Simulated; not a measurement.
# Ti$_{3}$AlC$_{2}$: do energies and stresses tell the same story?

Level of theory: DFT r2SCAN, scalar-relativistic, plane waves, PAW.

Cutoff 500 eV; k points 12×12×2 on the computed 12-atom cell (Γ-centred); Gaussian smearing, width 0.10 eV; no spin polarisation.

Relaxed cell: P6_3/mmc, a = 3.069 Å, b = 3.069 Å, c = 18.632 Å, α = 90.00°, β = 90.00°, γ = 120.00°, 12 atoms in the primitive cell. Whether it is the stable form of this composition wasn't checked.

Energies at zero smearing and pressures from the stress tensor, at volumes with shape and atoms relaxed:
```json
{"V (Å³/atom)": "11.145", "E − E(first) (meV/atom)": "0.00", "P (GPa)": "28.07"}
{"V (Å³/atom)": "11.525", "E − E(first) (meV/atom)": "-55.91", "P (GPa)": "19.33"}
{"V (Å³/atom)": "11.905", "E − E(first) (meV/atom)": "-92.62", "P (GPa)": "11.84"}
{"V (Å³/atom)": "12.285", "E − E(first) (meV/atom)": "-112.93", "P (GPa)": "5.44"}
{"V (Å³/atom)": "12.665", "E − E(first) (meV/atom)": "-119.22", "P (GPa)": "0.00"}
{"V (Å³/atom)": "13.045", "E − E(first) (meV/atom)": "-113.55", "P (GPa)": "-4.63"}
{"V (Å³/atom)": "13.425", "E − E(first) (meV/atom)": "-97.73", "P (GPa)": "-8.54"}
{"V (Å³/atom)": "13.932", "E − E(first) (meV/atom)": "-63.66", "P (GPa)": "-12.77"}
```

Problem. Check P = −dE/dV between neighbouring volumes, and get the bulk modulus from the pressures alone.

Solution. With 1 eV/Å³ = 160.2 GPa:
```csv
middle V (Å³/atom),−ΔE/ΔV (GPa),mean P (GPa)
11.335,23.575,23.699
11.715,15.481,15.585
12.095,8.564,8.643
12.475,2.651,2.721
12.855,-2.392,-2.318
13.235,-6.670,-6.590
13.679,-10.775,-10.658
```

The two differ by 0.12 GPa at most. The mean of two end pressures misses the average over a step by about ΔV² P″/12, up to 0.11 GPa here; with that taken off 0.03 GPa remains. The stress is the derivative of the free energy, not of the energy at zero smearing, and with free energies 0.00 GPa remains. Around V = 12.665 Å³/atom, the two neighbours give B = −V ΔP/ΔV = 12.665 × 10.08 / 0.760 = 168.0 GPa, against B0 = 166.7 GPa from the Birch–Murnaghan fit of the energies.

Energies and stresses do tell the same story: both describe one smooth equation of state, with no sign of an abrupt electronic or structural change over the sampled volumes. The close match also suggests that Pulay stress from the finite plane-wave basis is small. The small part that smearing adds to the difference is natural in a metal whose Ti d states at the Fermi level shift and broaden with volume, so that the electronic entropy changes too.

The pressure curve steepens steadily on compression, from -12.77 GPa at the largest volume to 28.07 GPa at the smallest. Closed-shell repulsion and the kinetic energy of the confined electrons rise quickly as atoms approach, whereas stretched bonds become less stiff. The sizeable bulk modulus fits a framework of strong, directional Ti d–C p bonds, softened by the weaker Ti–Al bonding between the carbide slabs. Being a response to hydrostatic load, it doesn't show how easily those slabs shear or separate.

Wall time of the runs with 12 atoms in the input, where recorded: r2SCAN cell relaxation, 79 s on 2 threads of virtual AMD Turin (Zen 5); r2SCAN single point, 1.9 min on 2 threads of Intel Xeon at 2.5 GHz (Skylake/Cascade Lake); r2SCAN fixed-volume relaxation (7 runs), 2.9 to 4.4 min each on 2 threads of Intel Xeon at 2.5 GHz (Skylake/Cascade Lake). Launch command: `dft run input.yaml --threads 2 --pin off --max-ram 5120MiB --backend cpu --events-out ev --progress --plain --runs-dir out`. Each time covers all that its run computed. The hosts were shared with other jobs. The program was a development build.
